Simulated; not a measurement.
Calculated electric field gradients for WO2

The cell is a refined structure from the COD whose atoms were relaxed with PBE, the cell held.

Space group P2_1/c (No. 14); a = 5.5635, b = 4.8986, c = 5.6644 Å, β = 120.44°.

| site | Wyckoff | site symmetry | x | y | z |
| --- | --- | --- | --- | --- | --- |
| W | 4e | 1 | 0.7696 | 0.0066 | 0.7840 |
| O5 | 4e | 1 | 0.8865 | 0.7800 | 0.1216 |
| O9 | 4e | 1 | 0.6094 | 0.3017 | 0.9069 |

One atom of each set is listed.

All values are calculated (DFT, PBEsol, plane waves and PAW, scalar-relativistic, collinear spin, 420 eV cutoff, Γ-centred 8×8×8 k-points, Fermi–Dirac smearing 0.05 eV), not measured. Start moments as typed (μB): 2 on each W, none on the rest.

V_zz is the principal component of the electric field gradient with the largest magnitude, η = (V_xx − V_yy)/V_zz and C_Q = eQV_zz/h. ν_Q = 3|C_Q|/[2I(2I − 1)].

17O: I = 5/2, Q = -25.58 mb. Q values from Pyykkö, Mol. Phys. 116, 1328 (2018).

Task: Give the quadrupolar parameters of the distinct sites.

Result: 

```tsv
site	atoms	first shell	C_Q (MHz)	η	ν_Q (MHz)
O5	4	3 W at 1.96–2.01 Å; also 1 W at 3.20 Å	-1.98	0.56	0.297
O9	4	3 W at 2.00–2.08 Å; also 1 W at 3.34 Å	1.69	0.70	0.253
```

At O9 V_zz stands upright on the plane through its three neighbours (within 1°).

W has no stable isotope with a ground-state quadrupole moment in the table, so these sites are left out.

With no gap above 0.1 eV, as in a metal, the gradients converge slowly in k; expect changes of a tenth or more on a denser mesh. Without spin–orbit coupling the gradients at and beside W can be off by some per cent, at some sites by more. The start moments die out, and the run ends without spin.

Hardware: 4 threads of Intel Xeon Platinum 8259CL CPU @ 2.50GHz (Skylake/Cascade Lake) (x86_64; 16 cores open to the job, memory cap 8.0 GiB, no GPU), a shared host with a load of 0.5 a core. Wall time 89 s, CPU time 5.5 min, peak memory 2.1 GiB.
